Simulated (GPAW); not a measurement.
Runs of GPAW 26.7.0 on Zr. It takes space group P6_3/mmc (No. 194, hexagonal). The conventional cell has a = 3.232 Å, b = 3.232 Å, c = 5.147 Å, α = 90.00°, β = 90.00°, γ = 120.00°. Zr (site symmetry -6m2) is surrounded by 12 Zr at 3.18 to 3.23 Å. 

| task | level | potentials or basis | cell | k mesh | smearing | optimizer | fmax | max steps | target pressure | convergence | gap on the mesh (eV) | pressure (GPa) | relaxed volume (Å³/atom) |
| --- | --- | --- | --- | --- | --- | --- | --- | --- | --- | --- | --- | --- | --- |
| single point | RPBE | the program's PAW data sets (release 1.2.1) made for this functional, pw | as given | 9 × 9 × 5 | gaussian 0.1 eV | - | - | - | - | - | none | (a) | - |
| relaxation of cell and atoms | r2SCAN+D4 | GPAW PAW data sets (gpaw-data 1.2.1), pw | relaxed to -2 GPa | 7 × 7 × 4 | fermi-dirac 0.05 eV | LBFGS | 0.02 eV/Å | 40 | -2 GPa | - | none | -2.0 | - |
| relaxation of cell and atoms | PBEsol+D4 | PAW data sets generated in the run's folder for this functional, pw | relaxed | 9 × 9 × 5 | fermi-dirac 0.05 eV | FIRE | 0.01 eV/Å | 40 | - | density=1e-05 forces=0.0001 | none | 0.0 | 22.21 |
| relaxation of cell and atoms | revPBE | the program's PAW data sets (release 1.2.1) made for this functional, pw | relaxed | 9 × 9 × 5 | fermi-dirac 0.05 eV | LBFGS | 0.02 eV/Å | 60 | - | density=1e-05 forces=0.0001 | none | 0.0 | 23.73 |
| band structure | revPBE | the program's PAW data sets (release 1.2.1) made for this functional, pw | as given | 9 × 9 × 5 | fermi-dirac 0.05 eV | - | - | - | - | - | - | 1.8 | - |

Alike in all rows: no spin polarisation; cutoff (eV) 600.

Question: Fill in the values left out.

Answer: (a) 2.5.

Caveats: the real-space grid changes only in steps as the cell moves (some runs); pairwise dispersion overbinds metals, which lowers pressure and volume (some runs); the PAW data sets were made with another functional, which shifts forces and pressure a little (some runs).

A k mesh can miss the band edges, and the runs leave out spin-orbit coupling on Zr.

A gap of «none» marks a metal or a gap under the smearing width.

Runs at the PBE level aren't shown here.

Wall-clock times with 2 atoms in the input: RPBE single point, 22 s; revPBE band structure, 73 s; revPBE cell relaxation, 2 min; r2SCAN+D4 cell relaxation, 2.3 min; PBEsol+D4 cell relaxation, 5.8 min. They ran on one thread of Arm Neoverse V1 or Arm Neoverse V2. Each time covers all that its run computed. The hosts were shared, so the times are rough.
